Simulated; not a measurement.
**Th3P4 and a variant**

Base: an entry of the Crystallography Open Database (COD) whose atoms were relaxed with r2SCAN, the cell held.

```
Th P
1.0
    -4.30850    4.30850    4.30850
     4.30850   -4.30850    4.30850
     4.30850    4.30850   -4.30850
Th P
6 8
Direct
  0.25000 0.62500 0.37500
  0.37500 0.25000 0.62500
  0.75000 0.87500 0.12500
  0.12500 0.75000 0.87500
  0.62500 0.37500 0.25000
  0.87500 0.12500 0.75000
  0.15657 0.15657 0.15657
  0.84343 0.50000 0.00000
  0.50000 0.00000 0.34343
  0.00000 0.84343 0.50000
  0.34343 0.50000 0.00000
  0.65657 0.65657 0.65657
  0.00000 0.34343 0.50000
  0.50000 0.00000 0.84343
```

Atoms are numbered from 1 in the order listed; like atoms form one site, named after its first atom.

All values are calculated (DFT, r2SCAN, plane waves and PAW, scalar-relativistic, 500 eV cutoff, Γ-centred 5×5×5 k-points, Fermi–Dirac smearing 0.02 eV), not measured.

Problem. Variant: atom 11 (P) moved by 0.15 Å along (0.150, 0.000, 0.000) Å. What happens to the gradients (10²¹ V/m²)?

Solution. 

```tsv
site	atoms	V_zz base	η base	V_zz variant	η variant
Th1	1	2.42	0.00	-4.11	0.39
Th2	2	2.42	0.00	5.33	0.62
Th3	3	2.42	0.00	3.09	0.39
Th4	4	2.42	0.00	-1.93	0.89
Th5	5	2.42	0.00	-2.66	0.40
Th6	6	2.42	0.00	3.45	0.16
P7	7	-0.48	0.00	-0.45	0.18
P8	8	-0.48	0.00	-0.44	0.12
P9	9	-0.48	0.00	-0.65	0.70
P10	10	-0.48	0.00	-0.49	0.07
P11	11	-0.48	0.00	0.93	0.57
P12	12	-0.48	0.00	-0.52	0.36
P13	13	-0.48	0.00	-0.45	0.36
P14	14	-0.48	0.00	-0.48	0.22
```

The largest change of V_zz along a kept axis is on Th6, from 2.42 to 3.45. The whole tensor moves most on Th2, by 6.40 along its most changed direction. In per cent, |V_zz| changes by +28 to +43 on Th (all sites that start above 0.5, bar those whose gradient vanishes or changes sign or whose main axis turns by over 40°). Where |V_zz| stays above 0.1 and the axes keep their order, η moves most on P9, from 0.00 to 0.70. On Th1, Th2, Th4, Th5, P11 the largest principal value lies along another axis in the second run, so the two V_zz can't be compared directly. The number of symmetry-distinct sites goes from 2 to 14.

Spin–orbit coupling is left out, which shifts gradients on Th by tens of per cent.
For the base: With a gap of 0.5 eV on this mesh, small gradients can still move by 0.1 × 10²¹ V/m² or more as the k-mesh gets denser.
For the variant: With a gap of 0.4 eV on this mesh, small gradients can still move by 0.1 × 10²¹ V/m² or more as the k-mesh gets denser. The atoms aren't relaxed after the move (largest force 1.0 eV/Å).

Of two timed runs behind this (inputs of 14 atoms), the shorter needed 4.2 min of wall time and the longer 9.9 min, on one thread of Arm Neoverse V1. Launch command: `dft run input.yaml --threads 1 --pin off --max-ram 3072MiB --backend cpu --events-out ev --progress --plain --runs-dir out`. The hosts were shared, so the times are rough. The program was a development build.
